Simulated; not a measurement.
**Carriers in KCl (Fm-3m)**

```xyz
2
Lattice="0.0000 3.0393 3.0393 3.0393 0.0000 3.0393 3.0393 3.0393 0.0000" Properties=species:S:1:pos:R:3 pbc="T T T"
K     0.0000    0.0000    0.0000
Cl    3.0393    3.0393    3.0393
```

Unless marked otherwise, the numbers come from LDA, all-electron LAPW, scalar-relativistic. k mesh 6×6×6, fixed occupations, basis error target 1 meV/atom. The cell was relaxed by PAW under this functional, which moved its volume by -10 % from the database entry's.

Extrema are searched on a 12×12×12 mesh and refined by Newton steps; masses come from band slopes 0.005 Å⁻¹ away, 1/m* = (1/ħ²) d²E/dk², negative for holes (the finite step makes the lightest masses up to about 3 % heavy). k is in units of the reciprocal vectors.

Problem. Where are the band edges, and is the gap direct?

Solution. The valence maximum lies at Gamma (0.000, 0.000, 0.000) and the conduction minimum at Gamma (0.000, 0.000, 0.000), so the Kohn-Sham gap of 5.108 eV is direct.

Problem. What are the electron masses at the edge?

Solution. The principal masses are 0.411, 0.411, 0.411 mₑ. One valley has a density-of-states mass (m₁m₂m₃)^(1/3) = 0.411; the direction-averaged conductivity mass 3/Σ(1/mᵢ) is 0.411 mₑ.

Problem. Several bands lie at or near the hole edge, or its surface isn't an ellipsoid. What are the masses by direction?

Solution. 

```csv
direction,branch from the edge,its level at the point (eV from the edge),m*/mₑ
100,1,0.000,-4.41
100,2,0.000,-4.41
100,3,0.000,-0.559
110,1,0.000,-4.41
110,2,0.000,-2.09
110,3,0.000,-0.651
111,1,0.000,-2.53
111,2,0.000,-2.53
111,3,0.000,-0.689
11-2,1,0.000,-3.22
11-2,2,0.000,-2.61
11-2,3,0.000,-0.646
```

Problem. Along the Cartesian direction 001 the conduction slope is 0.09266 eV·Å one step out. What is it four steps out, and what does that say?

Solution. 0.3699 eV·Å, 3.992 times the first; a parabola would give 4, so the band is nearly parabolic here.

Problem. What electronic dielectric constant and refractive index follow from the same bands (independent particles)?

Solution. ε∞ = (2.81, 2.81, 2.81), so n ≈ √ε∞ = 1.68 (mean over directions) well under the gap and the normal reflectivity is ((n − 1)/(n + 1))² = 0.064. Local fields, left out here, lower ε∞ by several per cent.

Problem. What gap does PAW give in the same cell?

Solution. 5.107 eV, -1 meV from the LAPW value.

Problem. Cells strained by ±0.5 % (all lengths, zz alone, equal engineering shears γ in yz, zx, xy; ions relaxed) give deformation potentials. How do the edge levels move, in eV per unit strain against the centre of the top valence set?

Solution. 

```
point                  k        side  bands  level (eV)  d/dlnV  d/dε_zz   d/dγ  split/ε_zz  split/γ
Gamma     0.00 0.00 0.00     valence      3       0.000    0.00     0.00  0.00*        1.27     3.07
Gamma     0.00 0.00 0.00  conduction      1       5.108   -3.75    -3.75  0.00*           –        –
    X   -0.50 0.00 -0.50     valence      2      -0.253    0.15    -0.39  0.00*        0.63     2.85
    X   -0.50 0.00 -0.50  conduction      1       6.042    1.46     0.93  0.00*           –        –
    X   -0.50 -0.50 0.00     valence      2      -0.253    0.15     1.23  0.00*        0.00     2.85
    X   -0.50 -0.50 0.00  conduction      1       6.042    1.46     2.51  0.00*           –        –
    L    -0.50 0.00 0.00     valence      2      -0.444    1.07     1.07  -0.89        0.07     3.22
    L    -0.50 0.00 0.00  conduction      1       7.466   -2.78    -2.78  -0.15           –        –
    L  -0.50 -0.50 -0.50     valence      2      -0.444    1.07     1.07   2.68        0.07     0.00
    L  -0.50 -0.50 -0.50  conduction      1       7.466   -2.78    -2.78   0.44           –        –
```

For the triplet at Γ the single level moves against the pair by 3bε_zz and by 3√3 d (γ/2), so b = -0.42 eV and d = -1.18 eV.

Sets with another level within 0.15 eV are left out, since it mixes in under strain; the reference set stays in any case. Entries marked * vanish by symmetry to first order; what they show is the residue of the finite step. These cells use a basis error target of 0.5 meV/atom.

Limits of these numbers: semilocal gaps are low, and what follows the gap (onsets, screening, light masses) shifts with it; without spin-orbit coupling, bands that meet at the valence top are not the light and heavy holes of experiment; the frozen-core PAW files of the compared runs were fitted under PBE, their cores solved anew for this functional.

Cost: 12 timed runs behind this (inputs of 2 atoms) needed 0.97 to 20 s of wall time each (median 3.9 s), on one thread of Intel Xeon Platinum 8488C (Sapphire Rapids). Of these: LDA band structure, 20 s. Launch command: `dft run input.yaml --threads 1 --pin off --max-ram 3072MiB --backend cpu --events-out ev --progress --plain --runs-dir out`. The hosts were shared, so the times are rough. The program was a development build.
